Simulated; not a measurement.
## InAs: one input, then a changed one

The cell is COD entry 1537448, as deposited and not checked against the literature; nothing was relaxed. It is an old determination, and later ones may differ. The listed cell was then made from it by scaling, straining or moving an atom.

First run: DFT, PBE, all-electron PAW with datasets made for the crystal, scalar-relativistic.

Command: `dft run input.yaml --threads 1 --pin off --max-ram 2048MiB --backend cpu --events-out ev --progress --plain --runs-dir out` The run took 26 s on 1 thread of Arm Neoverse V1, on a shared host, peak memory 0.7 GiB.

```yaml
crystal:
  lattice:
    - [0.02268, 3.024, 3.024]
    - [3.024, 0.02268, 3.024]
    - [3.04668, 3.04668, 0.0]
  atoms:
    - { symbol: In, position: [0.0, 0.0, 0.0] }
    - { symbol: As, position: [0.75, 0.75, 0.75] }
kpoints:
  mp_grid: { grid: [10, 10, 10] }
scf:
  occupations: { method: fermi_dirac, width: 0.08 }
hamiltonian:
  xc: pbe
  pseudopotentials: { kind: all_electron, datasets: crystal }
output:
  forces: true
  stress: true
  eigenvalues: true
  efg: { contact_densities: true }
```

Result: converged; pressure 3.91 GPa; largest force 0.133 eV/Å; a gap of under 0.03 eV on the k mesh; 8 SCF iterations.

Spin–orbit coupling is left out, though it moves levels of the heavy atoms by tenths of an eV or more.

The input is then changed:

```diff
@@ -8,5 +8,5 @@
     - { symbol: As, position: [0.75, 0.75, 0.75] }
 kpoints:
-  mp_grid: { grid: [10, 10, 10] }
+  mp_grid: { grid: [8, 8, 8] }
 scf:
   occupations: { method: fermi_dirac, width: 0.08 }
@@ -14,4 +14,5 @@
   xc: pbe
   pseudopotentials: { kind: all_electron, datasets: crystal }
+  dispersion: d3bj
 output:
   forces: true
```

Q: What does the second run give?

A: It converged; pressure 1.85 GPa; largest force 0.134 eV/Å; a gap of under 0.03 eV on the k mesh; 8 SCF iterations.

The results part of its log:

```
SCF 1 converged in 8 iterations: F = -221570.982703 eV  dr2 = 8.67e-10
  Residual-converged pass: ⟨swp⟩=2.2  Hψ=2063  notcnv=0  max |occ|·‖R‖ = 5.2e-6 eV (tolerance 5.3e-6 eV)  dr2=8.71e-10  dr2_onsite=2.06e-9  max |Δocc| = 1.7e-9
  greatest PAW one-centre occupation: 0.981 electrons in one spin orbital (limit 2), on the In atom at site 0 (counted from 0), in its partial waves of l = 2
SCF converged after 8 iterations
Free energy (F): -221570.982703 eV
Harris-Foulkes:  -221570.982703 eV  (|F-HF|=6.11e-10)
Internal energy: -221570.981518 eV  (E = F + TS)
E sigma→0 (E₀):  -221570.982110 eV
Entropy (-TS):   -0.001185 eV (-0.592 meV/atom)
Past the cutoff: the bands carry plane waves up to 1.75 times it, of which those up to 1.5 times it add -0.000328 eV an atom, each by itself; the spheres take 0.000435 eV an atom off the energy for waves past 1.75 times it
By the cutoff:   a pressure is off by up to 0.007 GPa (1.2 times the spheres' own share and the shells' term, over an atom's volume, and 0.004 GPa: a bound that held against runs at twice the plane waves)
Past the cutoffs: a stress includes 0.0025 GPa for waves and charges beyond them, in addition to the slope of what the spheres take
In the spheres:  the bands' charges fall short by 2.4e-6 e at most (sound up to 1e-3), those of shells solved beside the bands by 1.2e-7 e (sound up to 5e-4)
Fermi energy:    9.777922 eV
--- Per-component energies (eV) ---
  The terms above E_closure are by the made datasets' own strengths, without shells solved beside the bands.
--- Forces (eV/Å), atoms counted from 1 ---
  atom   1  In     0.00000000     0.00000000    -0.13412986
  atom   2  As    -0.00000000    -0.00000000     0.13411925
  max |Σ_I F_I| component: 1.06e-5 eV/Å
--- Stress (GPa, compression-positive) ---
        1.853666      -0.955541      -0.000000
       -0.955541       1.853666      -0.000000
       -0.000000      -0.000000       1.850135
  P = ⅓ Tr σ = 1.8525 GPa (18.525 kbar)
  It holds what live shells' own plane waves past their cutoff add
--- PAW observables at the nuclei: V_zz in 10²¹ V/m², potentials from the cell's mean, atoms counted from 1 ---
  atom   1  In V_zz =    -1.085613   η = 0.9849   by run symmetry: allowed
            electrostatic potential = -7936.724228 V   contact ρ = 1132953.381676 e/Å³
  atom   2  As V_zz =    -0.538954   η = 0.9621   by run symmetry: allowed
            electrostatic potential = -4514.936774 V   contact ρ = 235567.662641 e/Å³
--- Band table (eV; the first three rows and the last of 95) ---
  k-point 0: bands = ["-4.7393", "-4.7360", "-4.7321", "-4.6103", "-4.6102", "-2.2057", "9.4480", "9.6344", "9.6574", "9.6752", "13.4779"]
  k-point 1: bands = ["-4.7535", "-4.7335", "-4.7287", "-4.6104", "-4.6102", "-2.0470", "7.7543", "9.4627", "9.4872", "10.7665", "13.6834"]
  k-point 2: bands = ["-4.7976", "-4.7211", "-4.7169", "-4.6093", "-4.6087", "-1.6133", "5.9493", "9.0994", "9.1137", "10.9321", "14.2437"]
  k-point 94: bands = ["-4.9184", "-4.6592", "-4.6489", "-4.6487", "-4.5880", "-0.2012", "3.8277", "7.2765", "7.4009", "11.1983", "11.7376"]
```
